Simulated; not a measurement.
# SiO2: gradients and densities at the nuclei, part 3 of 3

Aim: the electric field gradients, contact densities and, where there is spin, contact fields at the nuclei of SiO2, and how far they depend on positions and on the level of theory. The cell is a computed entry of the Materials Project. Planned: a single point, then r2SCAN, then a check of total_charge.

DFT, PBE, plane-wave PAW, default files, scalar-relativistic, as far as a step names no other.

**4. A check on settings: total_charge = 1**

Input file input.yaml:

```yaml
crystal:
  lattice:
    - [-4.9393256506, 4.2581887039, 2.5507244675]
    - [4.9393256506, -4.2581887039, 2.5507244675]
    - [4.9393256506, 4.2581887039, -2.5507244675]
  atoms:
    - { symbol: Si, position: [0.14906601, 0.59266364, 0.74242086] }
    - { symbol: Si, position: [0.85024278, 0.40664515, 0.25757914] }
    - { symbol: Si, position: [0.14906601, 0.90664515, 0.05640237] }
    - { symbol: Si, position: [0.85024278, 0.09266364, 0.94359763] }
    - { symbol: O, position: [0.0782351, 0.35203353, 0.84823876] }
    - { symbol: O, position: [0.93768742, 0.93768742, 0.0] }
    - { symbol: O, position: [0.50379477, 0.85203353, 0.77379843] }
    - { symbol: O, position: [0.50379477, 0.22999634, 0.15176124] }
    - { symbol: O, position: [0.87751537, 0.22555494, 0.15196043] }
    - { symbol: O, position: [0.07359451, 0.72555494, 0.84803957] }
    - { symbol: O, position: [0.93768742, 0.43768742, 0.5] }
    - { symbol: O, position: [0.0782351, 0.72999634, 0.22620157] }
kpoints:
  mp_grid: { grid: [5, 5, 5] }
scf:
  occupations: { method: fermi_dirac, width: 0.02 }
hamiltonian:
  xc: pbe
  pseudopotentials: { kind: paw }
output:
  forces: true
  stress: true
  populations: true
  efg: { quadrupole_moments_barn: { O: -0.02558 }, contact_densities: true }
  write_density: true
  write_potential: true
  elf: true
  volumetric_format: npy
total_charge: 1
```

Started as:

```bash
$ dft run input.yaml --threads 1 --pin off --max-ram 2560MiB --backend cpu --events-out ev --progress --plain --runs-dir out
```

The program printed:

```text
Warning: RAYON_NUM_THREADS=1 ignored (pool sized by the plan → 1); use --threads N
Engine: dft, aarch64-unknown-linux-gnu
Pseudopotentials: kind: paw
Pseudopotential: Si, paw, valence charge 4, recommended cutoff 420 eV (normal), Si.paw
Pseudopotential: O, paw, valence charge 6, recommended cutoff 420 eV (normal), O.paw
Functional definition: PBE
  parameter kappa = 0.804
  parameter beta = 0.06672455060314922
  exchange = pbe_x(kappa = kappa, mu = beta*pi^2/3)
  correlation = pbe_c(beta = beta)
Crystal: 12 atoms, lattice volume = 214.593 Å³
Basis set: ecut = 420 eV, 4207 PW (Γ), exchange–correlation on 96×96×96 points (8 copies of the dense FFT grid, shifted against one another)
Bands: 44, of which v1, the nominal top of the filled ones, is band 32 counted from 1 (31 counted from 0)
Symmetry: 4 space group operations
Space group: Ima2 (ITA 46), of the structure as read, at distance tolerance 6.0e-5 Å
k-points: 27 of 125 (time reversal used)
Non-local potential: Si, projectors of the file, l = 0: 2, l = 1: 2, l = 2: 2
Non-local potential: O, projectors of the file, l = 0: 2, l = 1: 2, l = 2: 1
PAW form: soft (Blöchl's): semilocal exchange-correlation on the pseudo side does not see the compensation charge
PAW one-centre angular grid: Si, 110 points (default); XC on 64 Gauss nodes
PAW one-centre angular grid: O, 110 points (default); XC on 64 Gauss nodes
Initial density: superposition of atomic densities (neutral atoms scaled as one to the charged cell's electrons: chi_scale 0, normalization atom), corrected by the library's trained network
Initial wavefunctions: pseudopotential atomic-orbital guess
Functional: x = pbe(κ = 0.804, μ = 0.2195149727645171), c = pbe(β = 0.06672455060314922)
SCF iter   1: F=—  HF=-7095.718452 eV  |F-HF|=—  |Δ(HF+E_count)|=         —  Δρ=2.40e-2  dr2=8.87e-1  ethr=1.77e-3  ⟨swp⟩=7.9  Hψ=6486  notcnv=0  defer=24
preconditioner: auto → LDOS  [metal: Δε(μ)=0.006 eV  Ē_g=16.907 eV  σ=0.020 eV  W_gap=0.07  n_scr=40 (ndim 8)  ℏωp=20.1 eV  f_vac=0.356  D(μ)=14.23/eV (n_scr^D=150)  β→1.0]
SCF iter   2: F=—  HF=-7095.416341 eV  |F-HF|=—  |Δ(HF+E_count)|=   3.02e-1  Δρ=1.14e-2  dr2=1.09e-1  ethr=1.41e-3  ⟨swp⟩=3.0  Hψ=2455  notcnv=0  defer=126
SCF iter   3: F=—  HF=-7095.436552 eV  |F-HF|=—  |Δ(HF+E_count)|=   2.02e-2  Δρ=3.97e-3  dr2=3.72e-2  ethr=1.73e-4  ⟨swp⟩=3.0  Hψ=2030  notcnv=0  defer=126
SCF iter   4: F=—  HF=-7095.434812 eV  |F-HF|=—  |Δ(HF+E_count)|=   1.74e-3  Δρ=2.49e-3  dr2=1.77e-2  ethr=5.90e-5  ⟨swp⟩=2.2  Hψ=1370  notcnv=0  defer=126
SCF iter   5: F=—  HF=-7095.433785 eV  |F-HF|=—  |Δ(HF+E_count)|=   1.03e-3  Δρ=2.00e-3  dr2=1.10e-2  ethr=2.81e-5  ⟨swp⟩=2.0  Hψ=1260  notcnv=0  defer=126
SCF iter   6: F=—  HF=-7095.432183 eV  |F-HF|=—  |Δ(HF+E_count)|=   1.60e-3  Δρ=1.09e-3  dr2=2.67e-3  ethr=1.74e-5  ⟨swp⟩=2.0  Hψ=1255  notcnv=0  defer=126
SCF iter   7: F=—  HF=-7095.431868 eV  |F-HF|=—  |Δ(HF+E_count)|=   3.15e-4  Δρ=4.67e-4  dr2=5.04e-4  ethr=4.23e-6  ⟨swp⟩=2.4  Hψ=1603  notcnv=0  defer=126
SCF iter   8: F=—  HF=-7095.431846 eV  |F-HF|=—  |Δ(HF+E_count)|=   2.18e-5  Δρ=2.90e-4  dr2=2.05e-4  ethr=8.01e-7  ⟨swp⟩=2.9  Hψ=1738  notcnv=0  defer=126
SCF iter   9: F=—  HF=-7095.431827 eV  |F-HF|=—  |Δ(HF+E_count)|=   1.93e-5  Δρ=1.88e-4  dr2=8.54e-5  ethr=3.25e-7  ⟨swp⟩=1.3  Hψ=1071  notcnv=0  defer=126
SCF iter  10: F=—  HF=-7095.431507 eV  |F-HF|=—  |Δ(HF+E_count)|=   3.20e-4  Δρ=8.41e-5  dr2=1.32e-5  ethr=1.36e-7  ⟨swp⟩=1.8  Hψ=1221  notcnv=0  defer=126
SCF iter  11: F=—  HF=-7095.431505 eV  |F-HF|=—  |Δ(HF+E_count)|=   1.38e-6  Δρ=1.56e-5  dr2=1.93e-7  ethr=2.09e-8  ⟨swp⟩=2.1  Hψ=1607  notcnv=0  defer=126
SCF iter  12: F=-7095.431506 eV  HF=-7095.431506 eV  |F-HF|=1.48e-8  |Δ(HF+E_count)|=   2.84e-7  Δρ=3.68e-6  dr2=9.87e-9  ethr=1.59e-10  ⟨swp⟩=19.0  Hψ=9870  notcnv=0
SCF 1 converged in 12 iterations: F = -7095.431506 eV  dr2 = 9.87e-9
WARN: The output density's exchange-correlation potential varies sharply where the density is thin. Do not read a vacuum level from v_tot or v_xc, or from such a field of the output density. On a cell that repeats whose density bears no net charge and no dipole along the vacuum's axis use v_es (v_loc + v_h of the components); under efield.dipole_correction with no amplitude use v_es + v_field, which holds any external_charges[].barrier, or the levels of the report's work_function block, which leave it out; under a non-zero efield.amplitude the vacuum is tilted and has no level; on a cell that repeats and bears such a dipole with no correction it is tilted too, and efield.dipole_correction with no amplitude gives each side of its ramp a level where efield: is served; in a cell that repeats whose density bears a net charge (total_charge, or a fill off its count) it is curved and has none; of a slab under crystal.periodic whose density bears no net charge use v_es, which has a level on each side, short of where the two are joined; of another it falls or rises all the way out and has none; of a slab beside external_charges read slab_vacuum_level instead, which it has where they leave it neutral. The grid or the basis barely resolves most such structure, and the values can differ between equally converged runs; as a rule a tighter scf.convergence.dr2_threshold does not remove it. Where the density itself ripples (under the LDA too) a higher basis.ecutwfc lessens it. The files hold the spikes' plane waves up to the density's cutoff. Files: v_tot_of_output_density and the like, and their columns of v_z.tsv (output.write_potential); v_xc_of_output_density and the like, and their columns of v_comp_z.tsv (output.write_potential_components). Measured: with its Gaussian average of σ = 0.25 Å subtracted twice, the exchange-correlation potential is over 0.1 eV at 2396 of the grid points where the equally averaged density (valence and model cores) is under 1e-3 e/Å³, and 2.06 eV at the most among them, at an averaged density of 1.4e-4 e/Å³. The input density's (outcome.potential() and, of a run that writes arrays, v_tot and v_xc) is over 0.1 eV, so measured, at 2416 points of its own thin density, 2.05 eV at the most. See output.write_potential in the manual, Limitations
SCF converged after 12 iterations
Free energy (F): -7095.431506 eV
Harris-Foulkes:  -7095.431506 eV  (|F-HF|=1.48e-8)
Internal energy: -7095.413211 eV  (E = F + TS)
E sigma→0 (E₀):  -7095.422358 eV
Entropy (-TS):   -0.018294 eV (-1.525 meV/atom)
Fermi energy:    -1.182874 eV
--- Per-component energies (eV) ---
  E_band       = -502.623980
  E_kinetic    = 1596.192053
  E_local      = -5930.380876  (includes V_loc(G=0)·N_el)
  E_nonlocal   = 480.122058
  E_hartree    = 2295.586402
  E_xc         = -806.767707
  E_vxc        = -934.864991  (∫ρ·V_xc dr)
  E_paw        = -3323.716384  (= ΣΔE_a)
  E_vpaw       = -304.886020  (= ΣTr[D̂ρ^β])
  E_aug_tail   = 0.020688  (compensation charges beyond the density's cutoff)
  E_ewald      = -1406.469445
  E_smearing   = -0.018294  (= −TS)
  E_closure    = 0.000000  (closes the sum)
  E_deformation_potential = 8.383167  (in the stress; not in F)
  Σ components = -7095.431506   (vs F -7095.431506, Δ=0.00e0)
--- Forces (eV/Å), atoms counted from 1 ---
  atom   1  Si    -0.46062275    -0.01491952    -0.00544562
  atom   2  Si     0.46062275     0.01491952    -0.00544562
  atom   3  Si     0.46062275    -0.01491952    -0.00544562
  atom   4  Si    -0.46062275     0.01491952    -0.00544562
  atom   5  O      0.05915911     0.15101120     0.11387774
  atom   6  O      0.00000000     0.00000000    -0.18723770
  atom   7  O      0.05915911    -0.15101120     0.11387774
  atom   8  O     -0.05915911    -0.15101120     0.11387774
  atom   9  O     -0.00000000     0.12462662    -0.02962143
  atom  10  O     -0.00000000    -0.12462662    -0.02962143
  atom  11  O      0.00000000    -0.00000000    -0.18723770
  atom  12  O     -0.05915911     0.15101120     0.11387774
  max |Σ_I F_I| component: 1.02e-5 eV/Å
--- Stress (GPa, compression-positive) ---
        4.902795      -0.000000       0.000000
       -0.000000       4.515517      -0.000000
        0.000000      -0.000000       5.224033
  P = ⅓ Tr σ = 4.8808 GPa (48.808 kbar)
--- PAW observables at the nuclei: V_zz in 10²¹ V/m², potentials from the cell's mean, atoms counted from 1 ---
  atom   1  Si V_zz =    +0.755010   η = 0.4697   by run symmetry: allowed
            electrostatic potential = -1351.241434 V   contact ρ = 12800.818533 e/Å³
  atom   2  Si V_zz =    +0.755010   η = 0.4697   by run symmetry: allowed
            electrostatic potential = -1351.241434 V   contact ρ = 12800.818533 e/Å³
  atom   3  Si V_zz =    +0.755010   η = 0.4697   by run symmetry: allowed
            electrostatic potential = -1351.241434 V   contact ρ = 12800.818533 e/Å³
  atom   4  Si V_zz =    +0.755010   η = 0.4697   by run symmetry: allowed
            electrostatic potential = -1351.241434 V   contact ρ = 12800.818533 e/Å³
  atom   5  O  V_zz =    +7.729664   η = 0.5872   by run symmetry: allowed   C_q = -4.7810 MHz
            electrostatic potential = -615.369046 V   contact ρ = 2154.294797 e/Å³
  atom   6  O  V_zz =    +8.549637   η = 0.2398   by run symmetry: allowed   C_q = -5.2881 MHz
            electrostatic potential = -615.363514 V   contact ρ = 2153.524140 e/Å³
  atom   7  O  V_zz =    +7.729664   η = 0.5872   by run symmetry: allowed   C_q = -4.7810 MHz
            electrostatic potential = -615.369046 V   contact ρ = 2154.294797 e/Å³
  atom   8  O  V_zz =    +7.729664   η = 0.5872   by run symmetry: allowed   C_q = -4.7810 MHz
            electrostatic potential = -615.369046 V   contact ρ = 2154.294797 e/Å³
  atom   9  O  V_zz =    +6.941409   η = 0.0951   by run symmetry: allowed   C_q = -4.2934 MHz
            electrostatic potential = -615.058388 V   contact ρ = 2154.582237 e/Å³
  atom  10  O  V_zz =    +6.941409   η = 0.0951   by run symmetry: allowed   C_q = -4.2934 MHz
            electrostatic potential = -615.058388 V   contact ρ = 2154.582237 e/Å³
  atom  11  O  V_zz =    +8.549637   η = 0.2398   by run symmetry: allowed   C_q = -5.2881 MHz
            electrostatic potential = -615.363514 V   contact ρ = 2153.524140 e/Å³
  atom  12  O  V_zz =    +7.729664   η = 0.5872   by run symmetry: allowed   C_q = -4.7810 MHz
            electrostatic potential = -615.369046 V   contact ρ = 2154.294797 e/Å³
--- Band table (eV; the first three rows and the last of 27) ---
  k-point 0: bands = ["-20.3957", "-19.4202", "-19.1094", "-18.9417", "-18.4795", "-18.3079", "-18.2988", "-18.2849", "-9.4209", "-9.1308", "-8.6456", "-6.5310", "-6.4444", "-6.3811", "-6.3299", "-5.8407", "-4.4053", "-3.9721", "-3.4004", "-3.3254", "-2.9017", "-2.8655", "-2.8577", "-2.7962", "-2.3824", "-2.2667", "-2.1417", "-2.0592", "-2.0442", "-1.4299", "-1.3621", "-1.3367", "5.2583", "8.4775", "8.5437", "8.6149", "8.7910", "8.9867", "9.1754", "9.2755", "9.5541", "9.5664", "10.0587", "10.4155"]
  k-point 1: bands = ["-20.3549", "-19.5403", "-19.1764", "-18.7881", "-18.4692", "-18.3178", "-18.3015", "-18.2813", "-9.6469", "-9.1451", "-8.3255", "-6.5996", "-6.4025", "-6.3617", "-6.3295", "-5.8945", "-4.3813", "-3.9705", "-3.4276", "-3.2851", "-2.9936", "-2.9028", "-2.8404", "-2.7915", "-2.5190", "-2.3580", "-2.2066", "-2.0886", "-1.7515", "-1.4158", "-1.3941", "-1.2539", "5.4739", "7.9237", "8.4977", "8.7269", "8.7800", "8.8894", "9.1854", "9.4801", "9.4991", "9.8258", "10.1086", "10.4776"]
  k-point 2: bands = ["-20.2658", "-19.7349", "-19.1985", "-18.6577", "-18.4291", "-18.3475", "-18.3045", "-18.2772", "-9.8906", "-9.1347", "-7.9369", "-6.7197", "-6.3609", "-6.3441", "-6.2672", "-6.0180", "-4.3326", "-3.9709", "-3.4128", "-3.2654", "-3.2086", "-2.9426", "-2.8175", "-2.7611", "-2.6237", "-2.4903", "-2.2033", "-2.1280", "-1.4999", "-1.4261", "-1.3639", "-1.1869", "5.9992", "7.1313", "8.3783", "8.5833", "8.7873", "9.1751", "9.1986", "9.5377", "9.7322", "9.7885", "10.1179", "10.6738"]
  k-point 26: bands = ["-20.1201", "-19.7943", "-19.5100", "-18.4433", "-18.4366", "-18.3122", "-18.2993", "-18.2694", "-10.4031", "-8.3907", "-7.8022", "-7.0655", "-6.6781", "-6.2704", "-6.0356", "-5.9621", "-4.2656", "-4.0139", "-3.5103", "-3.4568", "-3.1179", "-2.9591", "-2.8842", "-2.8274", "-2.6913", "-2.4851", "-2.2593", "-2.1050", "-1.4927", "-1.3659", "-1.1442", "-1.1413", "6.5386", "7.4868", "7.8075", "8.0840", "8.5473", "8.7165", "9.3253", "9.6519", "9.9787", "10.0471", "10.4479", "10.5926"]
--- Löwdin populations: 12 sites ---
  site symbol       q [e]
     0     Si      2.1231
     1     Si      2.1231
     2     Si      2.1231
     3     Si      2.1231
     4      O      6.7122
     5      O      6.7105
     6      O      6.7122
     7      O      6.7122
     8      O      6.6908
     9      O      6.6908
    10      O      6.7105
    11      O      6.7122
  spilling = 0.013592 (of n_electrons = 63.000000)
```

Wall time 45 s (1 thread of Arm Neoverse V1, shared host); peak memory 0.5 GiB.

The run ends with no gap over 0.1 eV on the mesh, largest force 0.461 eV/Å, pressure 4.9 GPa. The extra charge sits in the bands of this small cell, so the Fermi level lies in a band.

Beside the values of step 2 (V_zz in 10²¹ V/m²):

```csv
site,atoms,"V_zz, PBE","V_zz, total_charge 1","η, PBE","η, total_charge 1"
Si,"1, 2, 3, …",0.63,0.76,0.61,0.47
O5,"5, 7, 8, …",9.23,7.73,0.19,0.59
O6,"6, 11",9.93,8.55,0.08,0.24
O9,"9, 10",9.30,6.94,0.16,0.10
```

The sizes of the gradients above 0.15 moved by 18 % in the median, 25 % at the site that moves most (small gradients counted from 0.15; O9, 9.30 to 6.94).

Axes a, b and c in the maps are those of this run's conventional cell (a, b, c = 9.879, 8.516, 5.101 Å).

Density in a lattice plane of the grid's cell (edges 9.88 and 8.52 Å, at 0.000 of the third edge), which holds Si and O.

Ten even steps from ' ' (0.00 e/Å³) to '@' (6.84 e/Å³):
```
--..                  ..--::      --**--      ::
                                ..++@@++..      
                                  ..::..        
                                                
                                                
                                                
                                                
                                                
                                                
                                                
                                                
                                                
                                                
                                                
          ..--..                                
        ..++@@++..                              
--::      --**--      ::--..                  ..
%%==                  ==%%==                  ==
```
Columns run along the first of these edges and rows up along the second, over one cell in 24 and 18 even steps from the bottom left corner. Atoms in the plane (fractional): Si at (0.59, 0.85), Si at (0.41, 0.15), Si at (0.91, 0.85), Si at (0.09, 0.15), O at (0.25, 0.10), O at (0.75, 0.90).

ELF in the same plane.

Ten even steps from '0' (0.00) to '9' (0.85):
```
997102420179997279897279
763100000136751198489215
110000000001102179997120
100000000000122125652122
200000000000234310101343
200000000000233200000233
100000000000112100000121
000000000000000000000000
000000000000000000000000
000000000000000000000000
112100000121100000000000
233200000233200000000000
234310101343200000000000
122125652122100000000000
102179997120110000000001
751298489115763100000136
997279897279997102420179
698128982189698128982189
```
Columns run along the first of these edges and rows up along the second, over one cell in 24 and 18 even steps from the bottom left corner. Atoms in the plane (fractional): Si at (0.59, 0.85), Si at (0.41, 0.15), Si at (0.91, 0.85), Si at (0.09, 0.15), O at (0.25, 0.10), O at (0.75, 0.90).

Both are smooth fields of the valence electrons: close to the nuclei they are not physical.

Outside the cores ELF peaks at 0.86 beside O, off the lines to its neighbours, 0.6 Å from O; 0.86 on the O–Si line, 0.7 Å from O; 0.86 in the shell around O, 0.7 Å from O.

**5. Spectra that follow from step 2**

¹⁷O (I = 5/2, Q = -25.58 mb) at 7.05 T, Larmor frequency 40.7 MHz. Second-order quadrupolar shifts of the central transition; chemical shifts are not computed, so all sites share one zero.

```csv
site,count,C_Q (MHz),η,ν_Q (MHz),δ_QIS (ppm)
O5,4,-5.71,0.19,0.856,-119.3
O6,2,-6.14,0.08,0.921,-136.8
O9,2,-5.75,0.16,0.863,-120.7
```

¹⁷O central transition, static powder:

kHz, intensity and a bar:
```
    -21.5          0 
    -19.5         28 ########
    -17.5         80 ########################
    -15.5         84 #########################
    -13.5        100 ##############################
    -11.5         80 ########################
     -9.5         65 ####################
     -7.5         59 ##################
     -5.5         56 #################
     -3.5         54 ################
     -1.5         54 ################
      0.5         46 ##############
      2.5         45 ##############
      4.5         53 ################
      6.5         72 ######################
      8.5         95 #############################
     10.5         40 ############
     12.5          0
```

**6. Outcome**

What follows sums up all 3 parts.

```
                                 quantity                                                                                                           value
                           state (step 2)                                             gap on the mesh 5.74 eV, largest force 0.326 eV/Å, pressure 3.5 GPa
         V_zz by site, step 2 (10²¹ V/m²)                                                                              Si 0.63, O5 9.23, O6 9.93, O9 9.30
              largest C_Q in size, step 2                                                                                             6.14 MHz, ¹⁷O at O6
step 3 (functional r2SCAN) against step 2  1.3 % in the median, 1.8 % at the site that moves most (small gradients counted from 0.15; Si, 0.630 to 0.619)
 step 4 (total_charge = 1) against step 2      18 % in the median, 25 % at the site that moves most (small gradients counted from 0.15; O9, 9.30 to 6.94)
```

**Reading.** The largest gradient sits at O6 (2 Si at 1.60 Å, angle 157°). The atoms are not relaxed at this level (largest force 0.33 eV/Å). Between PBE and r2SCAN the gradients differ by up to 1.8 %. At 7.05 T the ¹⁷O line of the largest coupling listed spans about 12 kHz under magic-angle spinning and 31 kHz static, from the quadrupolar part alone (no shift anisotropy).

The gaps are Kohn-Sham values of a semilocal functional, not quasiparticle or optical gaps. Such gaps usually fall short of the measured ones.
